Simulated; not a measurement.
How AlAs relaxes around defects on As sites

Host: AlAs (zinc blende type, F-43m), a cell from the COD. Each run holds one defect in a supercell and relaxes the ions at the host's lattice; DFT with the program (plane waves and PAW, scalar-relativistic, PBE). Charged cells have a uniform background.

```
   defect  cell charge  atoms in the cell  neighbours in the host (Å)  after relaxing (Å)  change (%)  gap on the mesh (eV)  absolute moment (μB)
  vacancy           +2                 53                4 Al at 2.45                   ?           ?                     ?                     ?
  vacancy           +3                 53                4 Al at 2.45                3.00       +22.6                   0.8      run without spin
 O for As           +1                 54                4 Al at 2.45                2.18       -11.2                   0.2      run without spin
 S for As           +1                 54                4 Al at 2.45                2.47        +0.6                   1.5      run without spin
Se for As           +1                 54                4 Al at 2.45                2.54        +3.8                   1.5      run without spin
Te for As           +1                 54                4 Al at 2.45                2.67        +8.8                   1.5      run without spin
```

(1) Estimate the withheld values for vacancy (+2).

## Answers

(1) after relaxing (Å): 2.70; change (%): +10.1; gap on the mesh (eV): none; absolute moment (μB): 0.8. The neighbours move outwards for vacancy (+2), vacancy (+3), Se for As (+1) and Te for As (+1). They move inwards for O for As (+1). The widest shell is that of vacancy (+3) (+22.6 %), the tightest that of O for As (+1) (-11.2 %). For vacancy the cell charge alone (+2 or +3) moves the mean distance from 2.70 to 3.00 Å.

The perfect cells hold 54 atoms, so the defects feel their images. No gap above 0.1 eV remains in the cell of vacancy (+2), so the state there may be spread over the cell or only partly filled; the count of electrons, a small gap of the host in PBE or the small cell can cause that. The atoms started on their sites, so minima off the site may be missed. Runs in which the defect rebuilt its surroundings (a neighbour moved by more than 0.75 Å, or the shell split) are left out, so the table shows the tamer cases.

Cost: 6 timed runs behind this (inputs of 53 to 54 atoms) took 46 s to 3.8 min of wall time each (median 1.8 min), on 4 threads of various AMD EPYC, Arm Neoverse and Intel Xeon processors. Launch command of the longest: `dft run input.yaml --threads 4 --pin off --max-ram 10240MiB --backend cpu --events-out ev --progress --plain --runs-dir out`. The machines were shared, and the program was a development build.
